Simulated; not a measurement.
## Ti₂O₃: Field gradients at the nuclei

The cell is a Materials Project structure (computed, not necessarily an observed phase), taken as it stands.

Space group Pnma (No. 62); a = 7.8289, b = 2.8380, c = 8.1451 Å.

| site | Wyckoff | site symmetry | x | y | z |
| --- | --- | --- | --- | --- | --- |
| Ti1 | 4c | .m. | 0.0307 | 0.2500 | 0.6841 |
| Ti5 | 4c | .m. | 0.1964 | 0.2500 | 0.0191 |
| O9 | 4c | .m. | 0.9422 | 0.2500 | 0.1245 |
| O13 | 4c | .m. | 0.1212 | 0.2500 | 0.4472 |
| O17 | 4c | .m. | 0.7931 | 0.2500 | 0.8095 |

One atom of each set is listed.

The numbers come from a DFT calculation (PBE, plane waves and PAW (field gradients read without the response of the frozen cores, which leaves them typically 4 to 6 % off), scalar-relativistic, collinear spin, 420 eV cutoff, Γ-centred 3×7×3 k-points, Fermi–Dirac smearing 0.02 eV). Start moments as typed (μB): 1 on each Ti, none on the rest.

Conventions: |V_zz| ≥ |V_yy| ≥ |V_xx|, η = (V_xx − V_yy)/V_zz, C_Q = eQV_zz/h.

Ti-49: I = 7/2, Q = 247.0 mb; 17O: I = 5/2, Q = -25.58 mb. Q values from Pyykkö, Mol. Phys. 116, 1328 (2018).

(1) What field gradients does the calculation give at each kind of site?

Answers

(1) 

```csv
site,atoms,first shell,"V_xx, V_yy, V_zz (10²¹ V/m²)",η,C_Q (MHz)
Ti1,4,7 O at 2.05–2.14 Å,"-0.12, -0.49, 0.62",0.60,3.69
Ti5,4,7 O at 1.99–2.17 Å,"-1.26, -1.34, 2.60",0.03,15.5
O9,4,5 Ti at 2.12–2.17 Å,"0.79, 2.40, -3.19",0.51,1.97
O13,4,5 Ti at 2.06–2.14 Å,"1.95, 2.06, -4.01",0.03,2.48
O17,4,4 Ti at 1.99–2.12 Å; also 1 Ti at 2.78 Å,"-0.64, -0.65, 1.29",0.00,-0.799
```

With a gap of 0.3 eV on this mesh, small gradients can still move by 0.1 × 10²¹ V/m² or more as the k-mesh gets denser. The start moments die out, and the run ends without spin.

Hardware: 1 thread of Intel Xeon Platinum 8259CL CPU @ 2.50GHz (Skylake/Cascade Lake) (x86_64; 16 cores open to the job, memory cap 3.0 GiB, no GPU), a shared host with a load of 0.6 a core. Wall time 85 s, CPU time 85 s, peak memory 0.89 GiB.
